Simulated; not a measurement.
Crystal: Ta2Se.

```xyz
6
Lattice="3.3750 0.0000 0.0000 0.0000 3.3750 0.0000 0.0000 0.0000 9.8320" Properties=species:S:1:pos:R:3 pbc="T T T"
Ta    0.0000    1.6875    9.0690
Ta    1.6875    0.0000    0.7630
Ta    0.0000    1.6875    2.4059
Ta    1.6875    0.0000    7.4261
Se    0.0000    1.6875    6.2286
Se    1.6875    0.0000    3.6034
```

Base run:

- Program: an electronic-structure code
- Functional: r2SCAN
- Potentials or basis: built-in PAW
- Cutoff: 500 eV
- Density cutoff: 2000 eV
- k mesh: 8 × 8 × 3
- Occupations: fermi-dirac, width 0.05 eV
- Spin: no spin polarisation
- Hubbard terms: Ta d U = 1 eV

Its results: band gap on the k mesh none (metal or under the smearing width); pressure 1.5 GPa; largest force 0.123 eV/Å.

**Question.** The run is repeated on the same cell with these changes: functional from r2SCAN to PBEsol; cutoff from 500 eV to 420 eV; density cutoff from 2000 eV to 1680 eV. What comes out?

**Answer.** Band gap on the k mesh none (metal or under the smearing width); pressure -2.2 GPa; largest force 0.133 eV/Å.

Caveats: U without spin polarisation on a metal has little footing; the PAW data sets come from PBE, with cores solved anew for the run's functional, which leaves a small shift of forces and pressure.

Not every run made on this cell is shown here.

Wall-clock times with 6 atoms in the input: PBEsol+U band structure, 45 s on 2 threads of Intel Xeon at 2.5 GHz (Skylake/Cascade Lake); r2SCAN+U band structure, 49 s on 2 threads of Arm Neoverse V1. The times give a sense of scale, and aren't a controlled comparison. The hosts were shared, so the times are rough. The program was a development build.
